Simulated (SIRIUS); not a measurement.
CdTe:

```xyz
4
Lattice="4.6333 0.0000 0.0000 -2.3166 4.0125 0.0000 0.0000 0.0000 7.6024" Properties=species:S:1:pos:R:3 pbc="T T T"
Te    2.3166    1.3375    6.6494
Te    0.0000    2.6750    2.8481
Cd    2.3166    1.3375    3.8040
Cd    0.0000    2.6750    0.0028
```

Measurements of this composition are mostly on another form, of space group No. 216.

Base run:

* Program: SIRIUS 7.12.0
* Functional: PBEsol
* Potentials or basis: all-electron FP-LAPW
* Cutoff: 149 eV
* Basis: apw+lo standard
* k mesh: 7 × 7 × 4
* Occupations: fermi-dirac, width 0.05 eV
* Spin: no spin polarisation

Its results: band gap on the k mesh 0.58 eV, direct; largest force 0.006 eV/Å.

Q: The run is repeated on the same cell with these changes: functional from PBEsol to LDA. What comes out?

A: Band gap on the k mesh 0.43 eV, direct; largest force 0.009 eV/Å.

Caveats: spin-orbit coupling is left out, which moves the levels of the heavy elements.

Wall times with 4 atoms in the input: LDA band structure, 9.1 min; PBEsol band structure, 9.7 min. They ran on one thread of Intel Xeon at 2.5 GHz (Skylake/Cascade Lake). The times give a sense of scale, and aren't a controlled comparison. The hosts were shared, so the times are rough.
